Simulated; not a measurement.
# LuSb under changes of volume

One of the cells (28.076 Å³/atom); the others are scaled copies at fixed shape and fractional positions:

```
Lu Sb
1.0
     0.00000    3.03933    3.03933
     3.03933    0.00000    3.03933
     3.03933    3.03933    0.00000
Lu Sb
1 1
Direct
  0.00000 0.00000 0.00000
  0.50000 0.50000 0.50000
```

The cell is a database's computed one.

* Program: an electronic-structure code
* Functional: PBE
* Potentials or basis: all-electron LAPW, scalar-relativistic
* Cutoff: 238 eV (chosen from the basis error)
* Basis error allowed: 0.0005 eV/atom
* k mesh: 8 × 8 × 8
* Occupations: fermi-dirac, width 0.05 eV
* Spin: no spin polarisation

| volume (Å³/atom) | energy over the lowest point (meV/atom) | pressure (GPa) |
| --- | --- | --- |
| 26.391 | ? | ? |
| 26.953 | 13.20 | 3.3 |
| 27.514 | 4.10 | 1.8 |
| 28.076 | 0.00 | 0.5 |
| 28.637 | 0.43 | -0.7 |
| 29.199 | 4.96 | -1.8 |
| 29.760 | 13.19 | -2.8 |

Question: What does the run at 26.391 Å³/atom give?

Answer: Energy over the lowest point 27.79 meV/atom; pressure 5.0 GPa.

Worked out: A Birch-Murnaghan fit of order 3 (a polynomial in V^(-2/3)) to the other rows has its minimum at 28.30 Å³/atom with B0 = V·E''(V) = 63 GPa and B' = 4.0. It gives 27.86 meV/atom at 26.391 Å³/atom, against the run's 27.79, and -dE/dV = 5.0 GPa, against 5.0.

Energies are extrapolated to zero smearing.

Cost: 7 timed runs behind this (PBE single point; inputs of 2 atoms) needed 20 to 22 s of wall time each (median 20 s), on one thread of Arm Neoverse N1. Launch command: `dft run input.yaml --threads 1 --pin off --max-ram 3072MiB --backend cpu --events-out ev --progress --plain --runs-dir out`. The hosts were shared with other jobs. The program was a development build.
